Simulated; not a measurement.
Compressing SnPd₃: a fit and a missing row

SnPd₃, Pm-3m, a = 4.002 Å. The structure is a COD entry; whether it is the stable form wasn't checked. The program: r2SCAN, PAW, 500 eV, Γ-centred 10×10×10 mesh on 4 atoms, Gaussian smearing 0.10 eV; no spin polarisation. Symmetry fixes shape and atoms, so the cell is only scaled; pressure is positive in compression.

| V (Å³/atom) | P (GPa) |
| --- | --- |
| 15.057 | ? |
| 15.538 | 5.52 |
| 16.018 | 0.02 |
| 16.499 | -4.52 |
| 16.979 | -8.25 |

Q: Take V0 = 16.018 Å³/atom, count pressures from its P0 = 0.02 GPa, fit the third-order Birch–Murnaghan form to the other rows, and predict the missing pressure.

A: With the Eulerian strain f = ½[(V0/V)^(2/3) − 1] and y = (P − P0)/[3f(1 + 2f)^(5/2)], the form is the line y = B0 + 1.5 B0 (B0′ − 4) f. Rows (f, y): 0.01025, 170.0; -0.00977, 162.7; -0.01905, 159.5. Means f = -0.006190, y = 164.07; Σ(Δf)² = 0.0004485, ΣΔfΔy = 0.1612; the slope is their ratio. y = 166.3 + 359.4 f GPa, so B0 = 166.3 GPa and B0′ = 4 + 2 × (359.4)/(3 × 166.3) = 5.44. At V = 15.057, f = 0.02105, y = 173.87 and P = 12.19 GPa. The run gave 12.19 GPa, the same to the digits shown. The form still works here, 33 % of the fitted range beyond its end.

Wall times with 4 atoms in the input, where recorded: r2SCAN single point (4 runs), 15 to 16 s each; r2SCAN cell relaxation, 83 s. They ran on one thread (processor not recorded). This isn't a like-for-like benchmark. The program was a development build.
